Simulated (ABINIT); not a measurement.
Te2Pd (Merenskyite), 3 atoms in the cell. Symmetry: P-3m1, No. 164, trigonal system. The conventional cell has a = 4.037 Å, b = 4.037 Å, c = 5.126 Å, α = 90.00°, β = 90.00°, γ = 120.00°. Around Te (site symmetry 3m) lie 3 Pd at 2.66 Å. Pd (site symmetry -3m) has 6 Te at 2.66 Å as nearest neighbours. 

- Program: ABINIT 10.8.3 (patched build)
- Task: band structure
- Functional: rPW86PBE
- Potentials or basis: JTH PAW PBE v2.0
- Cutoff: 626 eV
- k mesh: 8 × 8 × 5
- Occupations: fermi-dirac, width 0.05 eV
- Spin: no spin polarisation
- Fine-grid cutoff: 1224.51 eV
- Exchange and correlation inside the PAW spheres: full angular mesh (pawxcdev 0, this build's default; the released program takes 1)

Potentials or basis: JTH PAW PBE v2.0.

Command:

```console
$ abinit run.abi > log 2>&1
```

Hardware: 1 thread of Arm Neoverse V2 (shared host).

How long does it take, and how much memory?

It took 5 min on 1 thread of Arm Neoverse V2 (shared host), peak memory 0.2 GiB. Counts: scf iterations 22, mpi ranks 1, k points 40, bands 19, plane waves 2582.
